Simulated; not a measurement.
# Calculated ³³S nuclear quadrupole resonance for NaH3SO5

Cell: a structure deposited in the COD whose atoms were relaxed with PBE, the cell held.

```cif
data_NaH3SO5
_symmetry_space_group_name_H-M 'Cc'
_symmetry_Int_Tables_number 9
_cell_length_a 7.7990
_cell_length_b 7.7900
_cell_length_c 8.0292
_cell_angle_alpha 90.000
_cell_angle_beta 117.361
_cell_angle_gamma 90.000
loop_
_atom_site_label
_atom_site_type_symbol
_atom_site_symmetry_multiplicity
_atom_site_Wyckoff_symbol
_atom_site_fract_x
_atom_site_fract_y
_atom_site_fract_z
Na Na 4 a 0.5161 0.9725 0.9913
H3 H 4 a 0.6779 0.1962 0.2795
H5 H 4 a 0.4664 0.2601 0.1983
H7 H 4 a 0.1344 0.9602 0.5002
S S 4 a 0.4994 0.6153 0.2444
O11 O 4 a 0.8593 0.9762 0.1558
O13 O 4 a 0.5893 0.6764 0.1285
O15 O 4 a 0.1785 0.0330 0.4218
O17 O 4 a 0.4228 0.7560 0.3120
O19 O 4 a 0.5456 0.1555 0.2412
```

One atom of each set is listed; the run and its k-mesh use a cell of 20 atoms with edges of 5.51, 5.51, 8.03 Å.

Level of theory: DFT, PBE, plane waves and PAW, scalar-relativistic, 420 eV cutoff, Γ-centred 4×4×3 k-points, Fermi–Dirac smearing 0.02 eV.

³³S: I = 3/2, Q = -69.40 mb (year-2017 value). Static lattice, zero field.

(1) Predict the zero-field ³³S lines of each site.

Results:

(1) For I = 3/2 there is one line, ν = (|C_Q|/2)(1 + η²/3)^½.

| site | atoms | V_zz (10²¹ V/m²) | C_Q (MHz) | η | line frequencies (MHz) |
| --- | --- | --- | --- | --- | --- |
| S | 2 | 4.95 | -8.31 | 0.14 | 4.17 |

Timing: a run of the calculation behind this (20 atoms in its input) took 2.1 min of wall time on one thread of Intel Xeon Platinum 8375C (Ice Lake). Launch command: `dft run input.yaml --threads 1 --pin off --max-ram 2560MiB --backend cpu --events-out ev --progress --plain --runs-dir out`. The host was shared with other jobs. The program was a development build.
